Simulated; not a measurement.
Relaxed sheet of P:

```
P
1.0
     3.29619    0.00000    0.00000
     0.00000    4.43916    0.00000
     0.00000    0.00000   30.33671
P
4
Direct
  0.50000 0.91750 0.46501
  0.00000 0.58250 0.46501
  0.50000 0.08250 0.53499
  0.00000 0.41750 0.53499
```

Theory: DFT PBE+D3(BJ), scalar-relativistic, plane waves, PAW. Plane waves to 420 eV, a k mesh through Γ of 10×8×1 on the computed 4-atom cell and Gaussian smearing (0.02 eV); no spin polarisation. No periodic images along c.

Atoms relax at each strain; stress is positive in compression. Unstrained: gap 0.73 eV, thickness 2.123 Å.

Q: How does it respond to strain along x (y held) of -2, +2, +5 %?

A:
```
strain (%)  ΔE (meV/cell)  σxx (N/m)  σyy (N/m) gap thickness (Å)
        -2           20.2       2.28       0.47  0.61 eV          2.128
        +2           18.9      -2.01      -0.44  0.85 eV          2.119
        +5          109.2      -4.48      -1.04  1.00 eV          2.112
```

Gaps are read on the k points sampled, so a band crossing between them can be missed.

Timing: 5 of the runs behind this (inputs of 4 atoms) needed 76 s to 2.3 min of wall time each (median 1.7 min), on one thread of various Intel Xeon processors. The hosts were shared with other jobs. The program was a development build.
